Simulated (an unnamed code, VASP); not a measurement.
# BaF2: VASP beside the unnamed code

```
Ba F
1.0
     5.91376    0.00000    0.00000
     0.00000    5.91376    0.00000
     0.00000    0.00000    4.18326
Ba F
2 4
Direct
  0.50000 0.50000 0.50000
  0.00000 0.00000 0.00000
  0.68879 0.68879 0.00000
  0.81121 0.18879 0.50000
  0.31121 0.31121 0.00000
  0.18879 0.81121 0.50000
```

Alike in both runs: functional PBE; k mesh 4 × 4 × 6; occupations gaussian, width 0.1 eV; no spin polarisation.

The unnamed code relaxed the structure, and its values are those at the end. VASP's run is a single point on that final structure, the one shown.

|  | VASP | unnamed code |
| --- | --- | --- |
| version | VASP 6.6.1 | unnamed code |
| potentials or method | VASP PAW PBE potentials, release 64 (Ba_sv, F) | scalar-relativistic, plane waves, PAW |
| plane-wave cutoff (eV) | 520 | 420 |
| valence electrons in the cell | 48 | 48 |

```csv
,VASP,unnamed code,unnamed code less VASP
gap on the k mesh at the Fermi level (eV),6.01,6.08,+0.074
least direct gap on the mesh (eV),6.02,6.11,+0.090
pressure (GPa),0.9,0.0,-0.92
rms of the force components (eV/Å),0.007,0.000,-0.0070
```

Caveats: spin-orbit coupling is left out, which moves the levels of the heavy elements. A k mesh can miss the band edges.

Run times:

- unnamed code: 50 s of wall time on 1 thread of an Intel Xeon Platinum 8259CL (Skylake/Cascade Lake), started by `dft run input.yaml --threads 1 --pin off --max-ram 2560MiB --backend cpu --events-out ev --progress --plain --runs-dir out`.

Each run was timed once on a host shared with other jobs, which can slow it. The unnamed code's time covers its whole relaxation, of 8 steps. The unnamed code was a development build.
